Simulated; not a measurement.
NbW:

```
CELL_PARAMETERS angstrom
1.61743 -2.27363 0.00000
1.61743 2.27363 0.00000
0.00000 0.00000 4.59849
ATOMIC_POSITIONS crystal
W 0.50000 0.50000 0.50000
Nb 0.00000 0.00000 0.00000
```

The cell comes from a database or a generator and needn't be the stable form of this composition.

```yaml
Program: an electronic-structure code
Task: relaxation of cell and atoms
Functional: PBEsol
Potentials_or_basis: built-in PAW
Cutoff: "420 eV (not typed: the program's choice for these potentials)"
k_mesh: 10 × 10 × 6
Occupations: fermi-dirac, width 0.05 eV
Spin: no spin polarisation
```

At the start: volume 16.91 Å³/atom.

Question: Where does the relaxation end?

Answer: It ends after 6 steps and the volume is 16.43 Å³/atom (-2.8 %); space group Cmmm (No. 65, to 0.05 Å).

Step by step:
| step | energy change (eV) | largest force (eV/Å) | volume (Å³) |
| --- | --- | --- | --- |
| 1 | 0.0000 | 0.0000 | 33.82 |
| 2 | -0.0207 | 0.0000 | 32.98 |
| 3 | -0.0210 | 0.0000 | 32.86 |
| 4 | -0.0210 | 0.0000 | 32.86 |
| 5 | -0.0210 | 0.0000 | 32.87 |
| 6 | -0.0208 | 0.0000 | 32.87 |

Final structure:
```xyz
2
Lattice="1.5999 -2.2557 0.0000 1.5999 2.2557 0.0000 0.0000 0.0000 4.5534" Properties=species:S:1:pos:R:3 pbc="T T T"
W     1.5999    0.0000    2.2767
Nb    0.0000    0.0000    0.0000
```

Caveat: the plane-wave basis is chosen anew once the cell has moved, so the energies of steps on either side of that aren't comparable; the PAW data sets come from PBE, with cores solved anew for the run's functional, which leaves a small shift of forces and pressure.

Cost: the PBEsol cell relaxation behind this (2 atoms in its input) took 15 s of wall time on 2 threads of Arm Neoverse V2, with a peak memory of 0.37 GiB. The command was `dft run input.yaml --threads 2 --pin off --max-ram 5632MiB --backend cpu --events-out ev --progress --plain --runs-dir out`. The host was shared, and the program was a development build.
